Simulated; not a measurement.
Here is a calculation.

File input:

```
crystal:
  lattice:
    - [2.074, -5.74, 0.0]
    - [2.074, 5.74, 0.0]
    - [0.0, 0.0, 4.177]
  atoms:
    - { symbol: Sn, position: [0.12, 0.88, 0.75] }
    - { symbol: Sn, position: [0.88, 0.12, 0.25] }
    - { symbol: S, position: [0.349, 0.651, 0.75] }
    - { symbol: S, position: [0.651, 0.349, 0.25] }
hamiltonian:
  xc: hse06
  pseudopotentials: { kind: paw }
kpoints:
  mp_grid: { grid: [4, 4, 4] }
scf:
  occupations: { method: fermi_dirac, width: 0.05 }
output:
  forces: true
  stress: true
  eigenvalues: true
relax:
  f_tol: 0.01
  max_steps: 40
  cell: { stress_tol: 0.05 }
```

Question: Estimate the relaxed volume.

Answer: 24.64 Å³/atom.

Question: Estimate the band gap on the k mesh.

Answer: 0.95 eV, indirect (least direct gap 1.67 eV).

Question: What does it give for the space group after relaxing (to 0.05 Å)?

Answer: Cmcm (No. 63).

Final structure:
```
Sn S
1.0
     2.03939   -5.92033    0.00000
     2.03939    5.92033    0.00000
     0.00000    0.00000    4.08193
Sn S
2 2
Direct
  0.12887 0.87113 0.75000
  0.87113 0.12887 0.25000
  0.34490 0.65510 0.75000
  0.65510 0.34490 0.25000
```

Caveat: the plane-wave basis is chosen anew once the cell has moved, so the energies of steps on either side of that aren't comparable; spin-orbit coupling is left out, which moves the levels of the heavy elements; the PAW data sets come from PBE, with cores solved anew for the run's functional, which leaves a small shift of forces and pressure. A k mesh can miss the band edges.

Time and hardware: the HSE06 cell relaxation behind this (4 atoms in its input) took 2.3 min of wall time on one NVIDIA H100 GPU, with 2 threads of AMD EPYC 7R13 (Zen 3). The host was shared with other jobs. The program was a development build.
